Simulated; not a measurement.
## MnRh under changes of volume

One of the cells (14.103 Å³/atom); the others are scaled copies at fixed shape and fractional positions:

```xyz
2
Lattice="3.0440 0.0000 0.0000 0.0000 3.0440 0.0000 0.0000 0.0000 3.0440" Properties=species:S:1:pos:R:3 pbc="T T T"
Rh    1.5220    1.5220    1.5220
Mn    0.0000    0.0000    0.0000
```

```yaml
Program: an electronic-structure code
Functional: PBE
Potentials_or_basis: built-in PAW
Cutoff: "420 eV (not typed: the program's choice for these potentials)"
k_mesh: 9 × 9 × 9
Occupations: fermi-dirac, width 0.05 eV
Spin: collinear spin, ferromagnetic start
Starting_moments: "[0.6, 4.0] μB"
```

| volume (Å³/atom) | energy over the lowest point (meV/atom) | pressure (GPa) | moment (μB per cell) |
| --- | --- | --- | --- |
| 13.257 | ? | ? | ? |
| 13.539 | 6.41 | 5.8 | 4.05 |
| 13.821 | 0.00 | 1.7 | 4.07 |
| 14.103 | 0.34 | -2.0 | 4.08 |
| 14.385 | 6.84 | -5.3 | 4.09 |
| 14.667 | 18.85 | -8.2 | 4.10 |
| 14.949 | 35.77 | -10.8 | 4.10 |

Question: What does the run at 13.257 Å³/atom give?

Answer: Energy over the lowest point 20.46 meV/atom; pressure 10.5 GPa; moment 4.03 μB per cell.

Worked out: A Birch-Murnaghan fit of order 3 (a polynomial in V^(-2/3)) to the other rows has its minimum at 13.94 Å³/atom with B0 = V·E''(V) = 182 GPa and B' = 4.3. It gives 20.42 meV/atom at 13.257 Å³/atom, against the run's 20.46, and -dE/dV = 10.3 GPa, against 10.5. A straight line through the other rows of the moment, of slope 0.0355 μB per Å³/atom, extrapolates to 4.05 μB, against the run's 4.03.

Energies are extrapolated to zero smearing.

Timing: 7 timed runs behind this (PBE single point; inputs of 2 atoms) took 1.2 to 1.6 s of wall time each (median 1.3 s), on 2 threads of Intel Xeon 6975P-C (Granite Rapids). Launch command: `dft run input.yaml --threads 2 --pin off --max-ram 5120MiB --backend cpu --events-out ev --progress --plain --runs-dir out`. The hosts were shared with other jobs. The program was a development build.
